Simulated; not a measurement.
# MoSe2: a line through an energy map

How does the energy of MoSe₂ (R3m, No. 160; 3 atoms in the cell) vary with volume per atom, at c/a of the conventional cell = 6.81?

Method: DFT PBEsol+D3(BJ), scalar-relativistic, plane waves, PAW.

1 further run of the same task is left out (set aside as unsound or not needed).

### Step 1. Starting point

The structure is trigonal, space group R3m (No. 160). Conventional cell: a = 3.237 Å, b = 3.237 Å, c = 18.381 Å, α = 90.00°, β = 90.00°, γ = 120.00°. Mo (site symmetry 3m) is surrounded by 6 Se at 2.50 Å. Around Se (site symmetry 3m) lie 3 Mo at 2.50 Å.

As a file:

```
Mo Se
1.0
     1.61840    0.93439    6.12715
    -1.61840    0.93439    6.12715
     0.00000   -1.86877    6.12715
Mo Se
1 2
Direct
  0.66688 0.66688 0.66688
  0.24286 0.24286 0.24286
  0.42403 0.42403 0.42403
```

This cell was relaxed beforehand with the same method: volume 18.53 Å³/atom, gap on the mesh 0.61 eV.

### Step 2. The scan

The energy is mapped over volume and the cell's shape.

The axes are (1) volume per atom: 5 values from 15.57 to 21.50 Å³; (2) c/a of the conventional cell: 5 values from 4.73 to 6.81.

Nothing else is relaxed (fractional coordinates fixed). Energies count from the relaxed crystal. Points are written as (first, second).

### Step 3. The run at (15.57 Å³, 6.81)

input.yaml reads:

```yaml
crystal:
  lattice:
    - [1.4371417039, 0.8297341496, 6.5269227623]
    - [-1.4371417039, 0.8297341496, 6.5269227623]
    - [0.0, -1.6594682992, 6.5269227623]
  atoms:
    - { symbol: Mo, position: [0.6668775896, 0.6668775896, 0.6668775896] }
    - { symbol: Se, position: [0.2428569433, 0.2428569433, 0.2428569433] }
    - { symbol: Se, position: [0.4240321338, 0.4240321338, 0.4240321338] }
basis:
  ecutwfc: 420
kpoints:
  mp_grid: { grid: [12, 12, 12] }
hamiltonian:
  xc: pbesol
  pseudopotentials: { kind: paw, paw: { folder: soft_1 } }
  dispersion: d3bj
scf:
  occupations: { method: gaussian, width: 0.05 }
output:
  forces: true
  stress: true
  eigenvalues: true
```

On the command line:

```
$ dft run input.yaml --threads 1 --pin off --max-ram 2048MiB --backend cpu --events-out ev --progress --plain --runs-dir out
```

What it wrote, cut to the lines that bear on the results:

```text
Warning: <dir> the record states the generating functional pbe (its physics header spells it `PBE`), which answers neither for hamiltonian.xc's functional nor for the pbesol family's — results may be inconsistent (PPs are generated against a specific XC)
[...]
Warning: RAYON_NUM_THREADS=1 ignored (pool sized by the plan → 1); use --threads N
[...]
Pseudopotentials: kind: paw
Pseudopotential: Mo, paw, valence charge 14, recommended cutoff 420 eV (normal), <dir>
Pseudopotential: Se, paw, valence charge 16, recommended cutoff 420 eV (normal), <dir>
Functional definition: PBEsol
[...]
Crystal: 3 atoms, lattice volume = 46.698 Å³
Basis set: ecut = 420 eV, 915 PW (Γ), FFT grids on a1−a3, a2−a3, a3, exchange–correlation on 40×40×96 points (8 copies of the dense FFT grid, shifted against one another)
Bands: 28, of which v1, the nominal top of the filled ones, is band 23 counted from 1 (22 counted from 0)
Symmetry: 6 space group operations
Space group: R3m (ITA 160), of the structure as read, at distance tolerance 3.6e-5 Å
k-points: 189 of 1728 (time reversal used)
[...]
SCF iter   1: F=—  HF=-15750.119672 eV  |F-HF|=—  |Δ(HF+E_count)|=         —  Δρ=6.78e-2  dr2=1.35e1  ethr=3.10e-3  ⟨swp⟩=6.2  Hψ=22230  notcnv=0
[...]
SCF iter   9: F=-15748.030653 eV  HF=-15748.030653 eV  |F-HF|=2.92e-8  |Δ(HF+E_count)|=   2.45e-7  Δρ=1.93e-5  dr2=7.63e-8  ethr=2.17e-10  ⟨swp⟩=10.0  Hψ=26797  notcnv=0
[...]
SCF converged after 9 iterations
Free energy (F): -15748.030653 eV
[...]
E sigma→0 (E₀):  -15748.030282 eV
Entropy (-TS):   -0.000743 eV (-0.248 meV/atom)
Fermi energy:    17.244868 eV
[...]
--- Forces (eV/Å), atoms counted from 1 ---
  atom   1  Mo     0.00000000    -0.00000000    -0.01244010
  atom   2  Se     0.00000000    -0.00000000    -0.93585533
  atom   3  Se    -0.00000000     0.00000000     0.94823000
[...]
--- Stress (GPa, compression-positive) ---
       45.834535      -0.000000      -0.000000
       -0.000000      45.834535      -0.000000
       -0.000000      -0.000000      11.035338
  P = ⅓ Tr σ = 34.2348 GPa (342.348 kbar)
--- Band table (eV; the first three rows and the last of 189) ---
[...]
```

It took 12 s on 1 thread of Intel Xeon 6975P-C (Granite Rapids), shared host; peak memory 0.51 GiB.

Energy on the map's scale: 465 meV/atom.

### Step 4. The run at (17.05 Å³, 6.81)

Changes to input.yaml since step 3:

```diff
@@ -2,5 +2,5 @@
   lattice:
-    - [1.4371417039, 0.8297341496, 6.5269227623]
-    - [-1.4371417039, 0.8297341496, 6.5269227623]
-    - [0.0, -1.6594682992, 6.5269227623]
+    - [1.4814041391, 0.8552890785, 6.7279450381]
+    - [-1.4814041391, 0.8552890785, 6.7279450381]
+    - [0.0, -1.710578157, 6.7279450381]
   atoms:
```

On the command line:

```
$ dft run input.yaml --threads 1 --pin off --max-ram 2048MiB --backend cpu --events-out ev --progress --plain --runs-dir out
```

What it wrote, cut to the lines that bear on the results:

```text
Warning: <dir> the record states the generating functional pbe (its physics header spells it `PBE`), which answers neither for hamiltonian.xc's functional nor for the pbesol family's — results may be inconsistent (PPs are generated against a specific XC)
[...]
Warning: RAYON_NUM_THREADS=1 ignored (pool sized by the plan → 1); use --threads N
[...]
[... 4 set-up lines as earlier in the session ...]
[...]
Crystal: 3 atoms, lattice volume = 51.147 Å³
Basis set: ecut = 420 eV, 989 PW (Γ), FFT grids on a1−a3, a2−a3, a3, exchange–correlation on 40×40×96 points (8 copies of the dense FFT grid, shifted against one another)
Bands: 28, of which v1, the nominal top of the filled ones, is band 23 counted from 1 (22 counted from 0)
[... 1 set-up line as earlier in the session ...]
Space group: R3m (ITA 160), of the structure as read, at distance tolerance 3.7e-5 Å
k-points: 189 of 1728 (time reversal used)
[...]
SCF iter   1: F=—  HF=-15750.477041 eV  |F-HF|=—  |Δ(HF+E_count)|=         —  Δρ=6.04e-2  dr2=1.18e1  ethr=3.10e-3  ⟨swp⟩=6.1  Hψ=21818  notcnv=0
[...]
SCF iter  10: F=-15748.650530 eV  HF=-15748.650530 eV  |F-HF|=1.31e-9  |Δ(HF+E_count)|=   4.09e-8  Δρ=8.03e-6  dr2=2.27e-8  ethr=2.17e-10  ⟨swp⟩=11.0  Hψ=25141  notcnv=0
[...]
SCF converged after 10 iterations
Free energy (F): -15748.650530 eV
[...]
E sigma→0 (E₀):  -15748.650137 eV
Entropy (-TS):   -0.000788 eV (-0.263 meV/atom)
Fermi energy:    15.296838 eV
[...]
--- Forces (eV/Å), atoms counted from 1 ---
  atom   1  Mo    -0.00000000     0.00000000    -0.00994833
  atom   2  Se     0.00000000    -0.00000000     0.71202296
  atom   3  Se    -0.00000000     0.00000000    -0.70206515
[...]
--- Stress (GPa, compression-positive) ---
       23.301159       0.000000       0.000000
        0.000000      23.301159      -0.000000
        0.000000      -0.000000     -10.399136
  P = ⅓ Tr σ = 12.0677 GPa (120.677 kbar)
--- Band table (eV; the first three rows and the last of 189) ---
[...]
```

Wall time 13 s (1 thread of Intel Xeon 6975P-C (Granite Rapids), shared host); peak memory 0.52 GiB.

On the map this point reads 258 meV/atom.

### Step 5. Grid point (18.53 Å³, 6.81)

Changes to input.yaml since step 4:

```diff
@@ -2,5 +2,5 @@
   lattice:
-    - [1.4814041391, 0.8552890785, 6.7279450381]
-    - [-1.4814041391, 0.8552890785, 6.7279450381]
-    - [0.0, -1.710578157, 6.7279450381]
+    - [1.5231452535, 0.8793883221, 6.9175164832]
+    - [-1.5231452535, 0.8793883221, 6.9175164832]
+    - [0.0, -1.7587766442, 6.9175164832]
   atoms:
```

On the command line:

```
$ dft run input.yaml --threads 1 --pin off --max-ram 2048MiB --backend cpu --events-out ev --progress --plain --runs-dir out
```

What it wrote, cut to the lines that bear on the results:

```text
Warning: <dir> the record states the generating functional pbe (its physics header spells it `PBE`), which answers neither for hamiltonian.xc's functional nor for the pbesol family's — results may be inconsistent (PPs are generated against a specific XC)
[...]
Warning: RAYON_NUM_THREADS=1 ignored (pool sized by the plan → 1); use --threads N
[...]
[... 4 set-up lines as earlier in the session ...]
[...]
Crystal: 3 atoms, lattice volume = 55.593 Å³
Basis set: ecut = 420 eV, 1073 PW (Γ), FFT grids on a1−a3, a2−a3, a3, exchange–correlation on 48×48×96 points (8 copies of the dense FFT grid, shifted against one another)
Bands: 28, of which v1, the nominal top of the filled ones, is band 23 counted from 1 (22 counted from 0)
[... 1 set-up line as earlier in the session ...]
Space group: R3m (ITA 160), of the structure as read, at distance tolerance 3.8e-5 Å
k-points: 189 of 1728 (time reversal used)
[...]
SCF iter   1: F=—  HF=-15750.395207 eV  |F-HF|=—  |Δ(HF+E_count)|=         —  Δρ=5.46e-2  dr2=1.03e1  ethr=3.10e-3  ⟨swp⟩=6.1  Hψ=21339  notcnv=0
[...]
SCF iter  10: F=-15748.773245 eV  HF=-15748.773245 eV  |F-HF|=5.54e-9  |Δ(HF+E_count)|=   2.45e-8  Δρ=8.03e-6  dr2=3.01e-8  ethr=2.17e-10  ⟨swp⟩=10.7  Hψ=24429  notcnv=0
[...]
SCF converged after 10 iterations
Free energy (F): -15748.773245 eV
[...]
E sigma→0 (E₀):  -15748.773132 eV
Entropy (-TS):   -0.000228 eV (-0.076 meV/atom)
Fermi energy:    13.631778 eV
[...]
--- Forces (eV/Å), atoms counted from 1 ---
  atom   1  Mo    -0.00000000    -0.00000000    -0.00778118
  atom   2  Se    -0.00000000     0.00000000     1.84306840
  atom   3  Se     0.00000000    -0.00000000    -1.83526436
[...]
--- Stress (GPa, compression-positive) ---
        8.339344       0.000000       0.000000
        0.000000       8.339344      -0.000000
        0.000000      -0.000000     -23.231848
  P = ⅓ Tr σ = -2.1844 GPa (-21.844 kbar)
--- Band table (eV; the first three rows and the last of 189) ---
[...]
```

Wall time 14 s (1 thread of Intel Xeon 6975P-C (Granite Rapids), shared host); peak memory 0.54 GiB.

On the map this point reads 217 meV/atom.

### Step 6. Grid point (20.01 Å³, 6.81)

Changes to input.yaml since step 5:

```diff
@@ -2,5 +2,5 @@
   lattice:
-    - [1.5231452535, 0.8793883221, 6.9175164832]
-    - [-1.5231452535, 0.8793883221, 6.9175164832]
-    - [0.0, -1.7587766442, 6.9175164832]
+    - [1.5627345549, 0.902245216, 7.0973152547]
+    - [-1.5627345549, 0.902245216, 7.0973152547]
+    - [0.0, -1.8044904319, 7.0973152547]
   atoms:
```

On the command line:

```
$ dft run input.yaml --threads 1 --pin off --max-ram 2048MiB --backend cpu --events-out ev --progress --plain --runs-dir out
```

What it wrote, cut to the lines that bear on the results:

```text
Warning: <dir> the record states the generating functional pbe (its physics header spells it `PBE`), which answers neither for hamiltonian.xc's functional nor for the pbesol family's — results may be inconsistent (PPs are generated against a specific XC)
[...]
Warning: RAYON_NUM_THREADS=1 ignored (pool sized by the plan → 1); use --threads N
[...]
[... 4 set-up lines as earlier in the session ...]
[...]
Crystal: 3 atoms, lattice volume = 60.042 Å³
Basis set: ecut = 420 eV, 1139 PW (Γ), FFT grids on a1−a3, a2−a3, a3, exchange–correlation on 48×48×100 points (8 copies of the dense FFT grid, shifted against one another)
Bands: 28, of which v1, the nominal top of the filled ones, is band 23 counted from 1 (22 counted from 0)
[... 1 set-up line as earlier in the session ...]
Space group: R3m (ITA 160), of the structure as read, at distance tolerance 3.9e-5 Å
k-points: 189 of 1728 (time reversal used)
[...]
SCF iter   1: F=—  HF=-15750.037593 eV  |F-HF|=—  |Δ(HF+E_count)|=         —  Δρ=4.99e-2  dr2=9.07e0  ethr=3.10e-3  ⟨swp⟩=6.0  Hψ=20603  notcnv=0
[...]
SCF iter  10: F=-15748.576163 eV  HF=-15748.576163 eV  |F-HF|=1.34e-9  |Δ(HF+E_count)|=   1.38e-7  Δρ=2.90e-6  dr2=6.40e-9  ethr=2.17e-10  ⟨swp⟩=8.7  Hψ=25314  notcnv=0
[...]
SCF converged after 10 iterations
Free energy (F): -15748.576163 eV
[...]
E sigma→0 (E₀):  -15748.576128 eV
Entropy (-TS):   -0.000068 eV (-0.023 meV/atom)
Fermi energy:    12.198523 eV
[...]
--- Forces (eV/Å), atoms counted from 1 ---
  atom   1  Mo    -0.00000000    -0.00000000    -0.00560640
  atom   2  Se     0.00000000     0.00000000     2.62918451
  atom   3  Se    -0.00000000    -0.00000000    -2.62359402
[...]
--- Stress (GPa, compression-positive) ---
       -1.594399       0.000000      -0.000000
        0.000000      -1.594399      -0.000000
       -0.000000      -0.000000     -30.800140
  P = ⅓ Tr σ = -11.3296 GPa (-113.296 kbar)
--- Band table (eV; the first three rows and the last of 189) ---
[...]
```

It took 15 s on 1 thread of Intel Xeon 6975P-C (Granite Rapids), shared host; peak memory 0.53 GiB.

Energy on the map's scale: 283 meV/atom.

### Step 7. Grid point (21.50 Å³, 6.81)

Changes to input.yaml since step 6:

```diff
@@ -2,5 +2,5 @@
   lattice:
-    - [1.5627345549, 0.902245216, 7.0973152547]
-    - [-1.5627345549, 0.902245216, 7.0973152547]
-    - [0.0, -1.8044904319, 7.0973152547]
+    - [1.6003923545, 0.9239869567, 7.2683419171]
+    - [-1.6003923545, 0.9239869567, 7.2683419171]
+    - [0.0, -1.8479739133, 7.2683419171]
   atoms:
```

On the command line:

```
$ dft run input.yaml --threads 1 --pin off --max-ram 2048MiB --backend cpu --events-out ev --progress --plain --runs-dir out
```

What it wrote, cut to the lines that bear on the results:

```text
Warning: <dir> the record states the generating functional pbe (its physics header spells it `PBE`), which answers neither for hamiltonian.xc's functional nor for the pbesol family's — results may be inconsistent (PPs are generated against a specific XC)
[...]
Warning: RAYON_NUM_THREADS=1 ignored (pool sized by the plan → 1); use --threads N
[...]
[... 4 set-up lines as earlier in the session ...]
[...]
Crystal: 3 atoms, lattice volume = 64.488 Å³
Basis set: ecut = 420 eV, 1279 PW (Γ), FFT grids on a1−a3, a2−a3, a3, exchange–correlation on 48×48×108 points (8 copies of the dense FFT grid, shifted against one another)
Bands: 28, of which v1, the nominal top of the filled ones, is band 23 counted from 1 (22 counted from 0)
[... 1 set-up line as earlier in the session ...]
Space group: R3m (ITA 160), of the structure as read, at distance tolerance 4.0e-5 Å
k-points: 189 of 1728 (time reversal used)
[...]
SCF iter   1: F=—  HF=-15749.509603 eV  |F-HF|=—  |Δ(HF+E_count)|=         —  Δρ=4.62e-2  dr2=7.99e0  ethr=3.10e-3  ⟨swp⟩=5.9  Hψ=20213  notcnv=0
[...]
SCF iter  10: F=-15748.175219 eV  HF=-15748.175219 eV  |F-HF|=1.32e-8  |Δ(HF+E_count)|=   3.57e-7  Δρ=3.90e-6  dr2=1.58e-8  ethr=2.17e-10  ⟨swp⟩=9.2  Hψ=25093  notcnv=0
[...]
SCF converged after 10 iterations
Free energy (F): -15748.175219 eV
[...]
E sigma→0 (E₀):  -15748.175210 eV
Entropy (-TS):   -0.000017 eV (-0.006 meV/atom)
Fermi energy:    10.959948 eV
[...]
--- Forces (eV/Å), atoms counted from 1 ---
  atom   1  Mo     0.00000000    -0.00000000    -0.00351246
  atom   2  Se     0.00000000     0.00000000     3.17790337
  atom   3  Se     0.00000000    -0.00000000    -3.17438418
[...]
--- Stress (GPa, compression-positive) ---
       -8.145203       0.000000      -0.000000
        0.000000      -8.145203      -0.000000
       -0.000000      -0.000000     -35.065491
  P = ⅓ Tr σ = -17.1186 GPa (-171.186 kbar)
--- Band table (eV; the first three rows and the last of 189) ---
[...]
```

Run time: 17 s. Hardware: 1 thread of Intel Xeon 6975P-C (Granite Rapids), shared host; peak memory 0.57 GiB.

On the map this point reads 417 meV/atom.

### Step 8. Changed: basis.precision f64, xc_grid 2, eigensolver.kind davidson, ecutwfc left out

Changes to input.yaml since step 7:

```diff
@@ -10,3 +10,4 @@
 basis:
-  ecutwfc: 420
+  precision: f64
+  xc_grid: 2
 kpoints:
@@ -19,5 +20,6 @@
   occupations: { method: gaussian, width: 0.05 }
+  eigensolver: { kind: davidson }
 output:
   forces: true
+  eigenvalues: true
   stress: true
-  eigenvalues: true
```

On the command line:

```
$ dft run input.yaml --threads 1 --pin off --max-ram 2048MiB --backend cpu --events-out ev --progress --plain --runs-dir out
```

What it wrote, cut to the lines that bear on the results:

```text
Warning: <dir> the record states the generating functional pbe (its physics header spells it `PBE`), which answers neither for hamiltonian.xc's functional nor for the pbesol family's — results may be inconsistent (PPs are generated against a specific XC)
[...]
Warning: RAYON_NUM_THREADS=1 ignored (pool sized by the plan → 1); use --threads N
[...]
[... 4 set-up lines as earlier in the session ...]
[...]
Crystal: 3 atoms, lattice volume = 64.488 Å³
Basis set: ecut = 420 eV, 1279 PW (Γ), FFT grids on a1−a3, a2−a3, a3, exchange–correlation on 48×48×108 points (8 copies of the dense FFT grid, shifted against one another)
Bands: 28, of which v1, the nominal top of the filled ones, is band 23 counted from 1 (22 counted from 0)
[... 2 set-up lines as earlier in the session ...]
k-points: 189 of 1728 (time reversal used)
[...]
SCF iter   1: F=—  HF=-15749.419344 eV  |F-HF|=—  |Δ(HF+E_count)|=         —  Δρ=4.53e-2  dr2=7.82e0  ethr=1.00e-1  ⟨swp⟩=4.3  Hψ=13092  notcnv=0
[...]
SCF iter   9: F=-15748.175218 eV  HF=-15748.175219 eV  |F-HF|=6.94e-8  |Δ(HF+E_count)|=   3.42e-7  Δρ=9.34e-6  dr2=6.44e-8  ethr=3.11e-9  ⟨swp⟩=3.1  Hψ=11299  notcnv=0
[...]
SCF converged after 9 iterations
Free energy (F): -15748.175218 eV
[...]
E sigma→0 (E₀):  -15748.175210 eV
Entropy (-TS):   -0.000017 eV (-0.006 meV/atom)
Fermi energy:    10.959985 eV
[...]
--- Forces (eV/Å), atoms counted from 1 ---
  atom   1  Mo     0.00000000    -0.00000000    -0.00353649
  atom   2  Se     0.00000000     0.00000000     3.17792658
  atom   3  Se     0.00000000    -0.00000000    -3.17444243
[...]
--- Stress (GPa, compression-positive) ---
       -8.145816       0.000000      -0.000000
        0.000000      -8.145816      -0.000000
       -0.000000      -0.000000     -35.065383
  P = ⅓ Tr σ = -17.1190 GPa (-171.190 kbar)
--- Band table (eV; the first three rows and the last of 189) ---
[... band rows left out ...]
[...]
```

Run time: 23 s. Hardware: 1 thread of Intel Xeon 6975P-C (Granite Rapids), shared host; peak memory 0.49 GiB.

| run | ending | energy change | pressure (GPa) | gap (eV) | force (eV/Å) | cycles | time |
| --- | --- | --- | --- | --- | --- | --- | --- |
| step 7 | converged | 0 | -17.1 | 0.17 | 3.18 | 10 | 17 s |
| variant | converged | 0.0 meV/atom | -17.1 | 0.17 | 3.18 | 9 | 23 s |

With the changed arithmetic precision and solver the energy agrees within 0.5 meV/atom. Cost: 9 SCF cycles against 10.

### Step 9. What came out

```
volume per atom (Å³)  step  energy (meV/atom)  slope (meV/atom per Å³)  pressure (GPa)  band gap on the k-mesh (eV)  largest force on an atom (eV/Å)
               15.57     3                465                     −214            34.2                        0.000                             0.95
               17.05     4                258                      −75            12.1                        0.000                             0.71
               18.53     5                217                       14            −2.2                        0.065                             1.84
               20.01     6                283                       71           −11.3                        0.121                             2.63
               21.50     7                417                      107           −17.1                        0.169                             3.18
```

Energies count from the relaxed crystal. Slopes come from the forces (and the stress, where the cell changes), not from differences of energies.

| run | outcome |
| --- | --- |
| step 8, run with basis.precision f64, xc_grid 2, eigensolver.kind davidson, ecutwfc left out (against step 7) | 0.0 meV/atom |

What this shows: Along the line the energy is lowest at 18.53 Å³, 217 meV/atom from the zero. A fit to energies and slopes at the lowest point and its two neighbours puts the minimum at 18.257 Å³, with a curvature of about 52 meV/atom per (Å³)². V·d²E/dV² there is about 150 GPa, a bulk modulus under this line's constraint. The highest point computed, at 15.57 Å³, lies 248 meV/atom above the lowest. The gap on the mesh reads zero on part of the line; semilocal functionals close small gaps early. This is one cut through a surface in two coordinates; the map's lowest point lies off it. A rigid map gives upper bounds: relaxing the other coordinates can only lower a point. The gap on the mesh closes on part of the grid.
